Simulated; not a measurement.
# Al3Cu (P4/mmm) under several functionals

Plane-wave DFT with scalar-relativistic PAW potentials. The same structure was relaxed (cell and atoms, symmetry kept) in separate runs at each level. Whether it is the stable form of this composition wasn't checked. No spin polarisation.

| level | cutoff (eV) | k mesh | V (Å³/atom) | a (Å) | c (Å) | B0 (GPa) |
| --- | --- | --- | --- | --- | --- | --- |
| LDA | 420 | 16×16×6 | 14.291 | 2.755 | 7.530 | – |
| PBE+D3(BJ) | 420 | 16×16×6 | 14.410 | 2.761 | 7.560 | – |
| r2SCAN | 500 | 16×16×6 | 14.603 | 2.774 | 7.592 | 106 |
| PBEsol | 420 | 16×16×6 | 14.685 | 2.779 | 7.604 | 99 |

Problem. Where does PBE (420 eV, k mesh 16×16×6) fall?

Solution. V (Å³/atom) 15.077, a (Å) 2.803, c (Å) 7.676, B0 (GPa) 92. Its volume is the largest of the set. The usual order of volumes, LDA < PBEsol < PBE, holds here (14.291, 14.685, 15.077 Å³/atom). As a rule LDA overbinds; PBEsol, built on the gradient expansion of slowly varying densities, lies between LDA and PBE; PBE's stronger gradient term for exchange weakens bonds. Adding D3 to PBE changes the volume by -4.4 %; the term is attractive, so it pulls cells in. In metals the pairwise form ignores screening by the conduction electrons and often pulls in too far. r2SCAN lies 3.1 % under PBE in volume. B0 goes from 106.2 to 92.4 GPa as the volume grows by 3.2 %; on one curve with B' = 4.6 the volume alone, B ∝ V^(−B'), would give 91.7 GPa, and the rest of the difference is the functional's own stiffness.

Timing: 24 of the runs behind this (inputs of 4 atoms) took 19 to 71 s of wall time each (median 30 s), on 1 to 2 threads of various AMD EPYC, Arm Neoverse and Intel Xeon processors. Of these: PBE fixed-volume relaxation (7 runs), 19 to 23 s each on one thread; PBE+D3(BJ) cell relaxation, 63 s on one thread. Each time covers all that its run computed. The hosts were shared, and the program was a development build.
